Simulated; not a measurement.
Here is a calculation.

The input input.yaml:

```yaml
crystal:
  lattice:
    - [0.0, 3.9635, 3.9635]
    - [3.9635, 0.0, 3.9635]
    - [3.9635, 3.9635, 0.0]
  atoms:
    - { symbol: Pb, position: [0.75, 0.75, 0.75] }
    - { symbol: Pb, position: [0.5, 0.5, 0.5] }
    - { symbol: Au, position: [0.125, 0.625, 0.125] }
    - { symbol: Au, position: [0.125, 0.125, 0.625] }
    - { symbol: Au, position: [0.625, 0.125, 0.125] }
    - { symbol: Au, position: [0.125, 0.125, 0.125] }
hamiltonian:
  xc: pbesol
  pseudopotentials: { kind: paw }
kpoints:
  mp_grid: { grid: [5, 5, 5] }
scf:
  occupations: { method: fermi_dirac, width: 0.05 }
output:
  forces: true
  stress: true
  eigenvalues: true
relax:
  f_tol: 0.01
  max_steps: 40
  cell: { stress_tol: 0.05, p_target: 10.0 }
```

Potentials or basis: built-in PAW.

Command:

```sh
$ dft run input.yaml --threads 2 --pin off --max-ram 5632MiB --backend cpu --events-out ev --progress --plain --runs-dir out
```

Task: What does it give for the space group after relaxing (to 0.05 Å)?

Result: Fd-3m (No. 227).

Task: Predict the band gap on the k mesh.

Result: 0.30 eV, indirect (least direct gap 0.41 eV).

Task: Estimate the relaxed cell.

Result: a = 5.485 Å, b = 5.485 Å, c = 5.485 Å, α = 60.00°, β = 60.00°, γ = 60.00°.

Final structure:
```
Pb Au
1.0
     0.00000    3.87864    3.87864
     3.87864    0.00000    3.87864
     3.87864    3.87864    0.00000
Pb Au
2 4
Direct
  0.75000 0.75000 0.75000
  0.50000 0.50000 0.50000
  0.12500 0.62500 0.12500
  0.12500 0.12500 0.62500
  0.62500 0.12500 0.12500
  0.12500 0.12500 0.12500
```

Caveat: odd divisions of the mesh miss points on the zone boundary, where band edges often lie, so the gap on the mesh can be too wide; the plane-wave basis is chosen anew once the cell has moved, so the energies of steps on either side of that aren't comparable; spin-orbit coupling is left out, which as a rule narrows the gap of such compounds by several tenths of an eV. A k mesh can miss the band edges.

Time and hardware: the PBEsol cell relaxation behind this (6 atoms in its input) took 18 s on 2 threads of Arm Neoverse V1, with a peak memory of 0.45 GiB. The host was shared, and the program was a development build.
